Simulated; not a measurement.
What a change of settings does to a run on LaHg

The cell is COD entry 1523850, as deposited and not checked against the literature; nothing was relaxed.

First run: DFT, r2SCAN, PAW with the program's default frozen-core files, scalar-relativistic.

Command: `dft run input.yaml --threads 1 --pin off --max-ram 2048MiB --backend cpu --events-out ev --progress --plain --runs-dir out` The run took 7.3 s on 1 thread of Intel(R) Xeon(R) 6975P-C (Granite Rapids), on a shared host, peak memory 0.61 GiB.

```yaml
crystal:
  lattice:
    - [3.837, 0.0, 0.0]
    - [0.0, 3.837, 0.0]
    - [0.0, 0.0, 3.837]
  atoms:
    - { symbol: La, position: [0.5, 0.5, 0.5] }
    - { symbol: Hg, position: [0.0, 0.0, 0.0] }
kpoints:
  mp_grid: { grid: [11, 11, 11] }
  band_path:
    path:
      - [0.0, 0.0, 0.0]
      - [0.0, 0.5, 0.0]
      - [0.5, 0.5, 0.0]
      - [0.0, 0.0, 0.0]
      - [0.5, 0.5, 0.5]
      - [0.0, 0.5, 0.0]
      - [0.5, 0.5, 0.5]
      - [0.5, 0.5, 0.0]
    npoints: 5
scf:
  occupations: { method: fermi_dirac, width: 0.08 }
hamiltonian:
  xc: r2scan
  pseudopotentials: { kind: paw }
output:
  forces: true
  stress: true
  eigenvalues: true
  efg: { contact_densities: true }
```

Result: converged; pressure 2.97 GPa; 7 SCF iterations.

Spin–orbit coupling is left out, though it moves levels of the heavy atoms by tenths of an eV or more.

The input is then changed:

```diff
@@ -22,4 +22,5 @@
 scf:
   occupations: { method: fermi_dirac, width: 0.08 }
+  mixing: { preconditioner: resta }
 hamiltonian:
   xc: r2scan
@@ -30,3 +31,5 @@
   eigenvalues: true
   efg: { contact_densities: true }
+basis:
+  ecutwfc: "18.4 Ry"
```

Question: What does the second run give?

Answer: It converged; energy at zero smearing +901.5 meV/atom from the first run; pressure 3.44 GPa; 7 SCF iterations.

The results part of its log:

```
SCF 1 converged in 7 iterations: F = -20091.844497 eV  dr2 = 3.62e-8
  greatest PAW one-centre occupation: 1.004 electrons in one spin orbital (limit 2), on the Hg atom at site 1 (counted from 0), in its partial waves of l = 1
NSCF: frozen V_eff on 36 k-points
SCF converged after 7 iterations
Free energy (F): -20091.844497 eV
Harris-Foulkes:  -20091.844497 eV  (|F-HF|=7.79e-10)
Internal energy: -20091.788094 eV  (E = F + TS)
E sigma→0 (E₀):  -20091.816295 eV
Entropy (-TS):   -0.056403 eV (-28.202 meV/atom)
Fermi energy:    14.103898 eV
--- Per-component energies (eV) ---
  E_band       = -465.223701
  E_kinetic    = 805.741609
  E_local      = -3257.900893  (includes V_loc(G=0)·N_el)
  E_nonlocal   = 155.817594
  E_hartree    = 1388.030465
  E_xc         = -343.487113
  E_vxc        = -455.306470  (∫ρ·V_xc dr)
  E_paw        = -15404.031195  (= ΣΔE_a)
  E_vpaw       = -518.540307  (= ΣTr[D̂ρ^β])
  E_aug_tail   = 0.003762  (compensation charges beyond the density's cutoff)
  E_vtau       = 28.895409  (kinetic-family band-sum trace: ∫τ·v_τ [+ j·A + Jᵃ·Aᵃ] dr)
  E_ewald      = -3435.881907
  E_core_change = -0.080415  (= ΣΔE_core)
  E_smearing   = -0.056403  (= −TS)
  E_closure    = -0.000000  (closes the sum)
  Σ components = -20091.844497   (vs F -20091.844497, Δ=0.00e0)
--- Forces (eV/Å), atoms counted from 1 ---
  atom   1  La     0.00000000     0.00000000    -0.00000000
  atom   2  Hg    -0.00000000     0.00000000     0.00000000
  max |Σ_I F_I| component: 3.22e-30 eV/Å
--- Stress (GPa, compression-positive) ---
        3.439088       0.000000       0.000000
        0.000000       3.439088       0.000000
        0.000000       0.000000       3.439088
  P = ⅓ Tr σ = 3.4391 GPa (34.391 kbar)
--- PAW observables at the nuclei: V_zz in 10²¹ V/m², potentials from the cell's mean, atoms counted from 1 ---
  atom   1  La V_zz =    +0.000000   η = 0.0000   by run symmetry: forbidden
            electrostatic potential = -9878.121890 V   contact ρ = 2245819.908039 e/Å³
  atom   2  Hg V_zz =    -0.000000   η = 0.0000   by run symmetry: forbidden
            electrostatic potential = -16792.238116 V   contact ρ = 14123516.527194 e/Å³
--- Band table (eV; the first three rows and the last of 56) ---
  k-point 0: bands = ["-104.5456", "-52.1395", "-52.1395", "-52.1395", "-20.3001", "-3.2841", "-3.2841", "-3.2841", "5.8435", "5.8435", "6.2716", "6.2716", "6.2716", "6.6083", "14.0618", "14.0618", "16.0333", "16.0333", "16.0333", "16.2159"]
  k-point 1: bands = ["-104.5460", "-52.1422", "-52.1412", "-52.1412", "-20.2963", "-3.3507", "-3.2826", "-3.2826", "5.8431", "5.8827", "6.2609", "6.2609", "6.2783", "6.7409", "14.0497", "14.0987", "15.9192", "16.0088", "16.0088", "16.1139"]
  k-point 2: bands = ["-104.5452", "-52.1443", "-52.1357", "-52.1357", "-20.2831", "-3.5162", "-3.2704", "-3.2704", "5.8781", "5.9768", "6.2731", "6.2731", "6.3118", "7.1247", "14.0102", "14.0258", "15.6890", "15.8806", "15.8806", "16.1234"]
  k-point 55: bands = ["-104.5455", "-52.1526", "-52.1418", "-52.1418", "-20.1460", "-3.7836", "-3.7788", "-3.7788", "6.2077", "6.2399", "6.2399", "6.5845", "6.5845", "10.5339", "11.8335", "11.8335", "12.4731", "16.0890", "16.0890", "16.1238"]
```
